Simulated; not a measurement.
## Which way does HBr + AgCl ⇌ HCl + AgBr run?

Plane-wave DFT with scalar-relativistic PAW potentials, cutoff 420 eV, Γ-centred meshes chosen by cell and gap, Gaussian smearing with energies taken to zero width. Every cell was relaxed (cell and atoms) in a run of its own, within the symmetry of its start. Functional: PBE.

Total energies hold large constants for each element; a whole number of eV per atom of each element is taken off below, which cancels in a balanced reaction.

```tsv
compound	lowest structure computed	structures tried	V (Å³/atom)	gap on mesh (eV)	E (eV per formula unit, common shift removed)
HBr	Cmc2_1	8	29.53	4.97	-0.5646
AgCl	P6_3mc	10	27.83	1.31	-0.9515
HCl	Cmc2_1	6	25.08	5.96	-1.3910
AgBr	P6_3mc	8	31.44	1.14	-0.4461
```

Problem. Work out the reaction energy at 0 K.

Solution. ΔE = E(HCl) + E(AgBr) − E(HBr) − E(AgCl) = -0.321 eV, or -31 kJ per mole of reaction (-80 meV/atom). The right side is lower: H takes Cl and Ag takes Br. Pauling's electronegativities (Ag 1.93, H 2.2; Br 2.96, Cl 3.16) would pair Ag with Cl, the most ionic bond; the result goes the other way, so matching of sizes, lattice energies or covalent bonding outweigh it. All four are computed as solids; where they are solids at ordinary conditions entropy changes little, while the two hydrogen compounds are gases or liquids there; with one on each side their heats of sublimation and entropies cancel only in part. A lower structure that wasn't tried would shift the value, and mixed crystals may lie lower than either side. This functional puts AgCl lowest in P6_3mc, which isn't its usual phase at room temperature. This functional puts AgBr lowest in P6_3mc, which isn't its usual phase at room temperature.

An odd mesh misses points on the zone edge, so a gap read on it can be too wide. Each cell of HBr, HCl holds molecules, and where no dispersion correction was added their binding is poorly described.

Time and hardware: 4 timed runs behind this (PBE cell relaxation; inputs of 4 atoms) took 18 to 82 s of wall time each, on one thread of various Arm Neoverse and Intel Xeon processors. Launch command: `dft run input.yaml --threads 1 --pin off --max-ram 2560MiB --backend cpu --events-out ev --progress --plain --runs-dir out`. The hosts were shared, and the program was a development build.
